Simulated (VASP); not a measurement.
Runs of VASP 6.6.1 on Zr. It takes space group Im-3m (No. 229, cubic). Conventional cell: a = 3.620 Å, b = 3.620 Å, c = 3.620 Å, α = 90.00°, β = 90.00°, γ = 90.00°. Zr (site symmetry m-3m) is surrounded by 8 Zr at 3.14 Å. This isn't the form of Zr at room conditions, which is hcp.

```csv
level,gap on the mesh (eV),pressure (GPa),relaxed volume (Å³/atom)
PBE+D3(BJ),none,0.0,(a)
PBE+rVV10,none,0.0,22.47
PBE+D4,none,0.0,22.36
PBEsol+D3(BJ),none,0.0,20.70
PBEsol+D3,none,0.0,20.88
PBE+D3,none,0.0,21.66
PBE+TS,none,0.0,(b)
```

Alike in all rows: task relaxation of cell and atoms; potentials or basis VASP PAW PBE potentials, release 64 (Zr_sv); no spin polarisation; cell relaxed; k mesh 10 × 10 × 10; cutoff (eV) 600; smearing fermi-dirac 0.05 eV.

Q: Fill in the values left out.

A: (a) 21.72; (b) 19.94.

Caveats: pairwise dispersion overbinds metals, which lowers pressure and volume; the PAW data sets were made with another functional, which shifts forces and pressure a little (some runs); the volume moved by -13 % from the deposited cell, more than functionals usually miss (some runs); the volume moved by -12 % from the deposited cell, more than functionals usually miss (some runs); atom-pairwise D2, TS and ULG terms overbind metals (some runs); the volume moved by over 15 % at a fixed basis, so the end points are rough (some runs); the volume moved by -16 % from the deposited cell, more than functionals usually miss (some runs).

A k mesh can miss the band edges, and the runs leave out spin-orbit coupling on Zr.

A gap of «none» marks a metal or a gap under the smearing width.

Time and hardware: 7 timed runs behind this took 40 s to 2.2 min of wall time each (median 72 s), on one MPI rank of Intel Xeon Platinum 8488C (Sapphire Rapids). For example: PBE+D3(BJ) cell relaxation, 40 s; PBE+D4 cell relaxation, 69 s; PBEsol+D3 cell relaxation, 70 s; PBE+D3 cell relaxation, 72 s; PBEsol+D3(BJ) cell relaxation, 94 s. Launch command: `mpirun -np 1 vasp_std > vasp.out`. The times give a sense of scale, and aren't a controlled comparison. The hosts were shared with other jobs.
